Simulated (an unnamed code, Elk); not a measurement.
**P L2,3-edge absorption of GaP**

```
Ga P
1.0
     0.00000    2.72525    2.72525
     2.72525    0.00000    2.72525
     2.72525    2.72525    0.00000
Ga P
1 1
Direct
  0.00000 0.00000 0.00000
  0.75000 0.75000 0.75000
```

Atoms are numbered in the order listed.

Conventional cell: a = 5.451 Å, b = 5.451 Å, c = 5.451 Å, α = 90.00°, β = 90.00°, γ = 90.00°. Ga (atom 1) has 4 P at 2.36 Å as nearest neighbours. P (atom 2) has 4 Ga at 2.36 Å as nearest neighbours.

The cell is COD entry 9008846, as deposited and not checked against the literature; nothing was relaxed.

Theory: DFT, PBE, all-electron APW+lo, Dirac cores, scalar-relativistic bands with second-variational spin-orbit coupling (Elk 11.2.3 with local patches).

The runs use a Γ-centred 10×10×10 k mesh, Fermi–Dirac smearing of 0.272 eV, R·Kmax = 8 on the mean sphere radius, lmax = 10, no spin polarisation; Elk's stock basis has no local orbital for empty d or f shells, so empty levels can lie too high; the unnamed code's LAPW agrees with Elk's plain run of this crystal within 0.15 eV in the gap (where the two part, Elk's levels and gaps are left out); second-variational spin–orbit splittings of p shells run somewhat low.

The P 2p shell is put among the bands by a local orbital, and Im ε is summed over dipole transitions between independent particles: no core hole and no many-body shifts, Lorentzian width 0.27 eV, then smoothed by a Gaussian of σ = 0.45 eV. The mean is that of the xx, yy and zz components. Energies count from the threshold (the core level to the lowest empty state), 120 eV on the Kohn–Sham scale; measured edges lie higher. Transitions from the deeper spin–orbit partner start 0.9 eV higher, and overlap the range shown. Heights depend on the basis. Peak positions grow less certain, by 1 to 2 eV, past some 12 eV over an onset, and fine ripples come from the finite k mesh.

Question: Where do the distinct peaks (prominence of 5 units or more within the range shown) of the orientation-averaged spectrum lie (height, with the largest as 100)?

Answer: 2.8 eV (89), 11.7 eV (100).

Question: Tabulate the spectrum, scaled to 100 at the maximum of the mean.

Answer: 
```tsv
E − threshold (eV)	mean
-1.4	6
-0.7	10
0.0	25
0.7	56
1.4	82
2.1	87
2.8	89
3.5	87
4.2	83
4.9	74
5.6	70
6.3	71
7.0	74
7.7	76
8.4	78
9.1	75
9.9	75
10.6	86
11.3	96
12.0	99
12.7	86
13.4	76
14.1	74
14.8	75
15.5	76
16.2	82
16.9	94
17.6	94
```

Wall times with 2 atoms in the input: unnamed code, 25 s, on one thread of Arm Neoverse V1 (where recorded). Some hosts were shared with other jobs. The unnamed code was a development build.
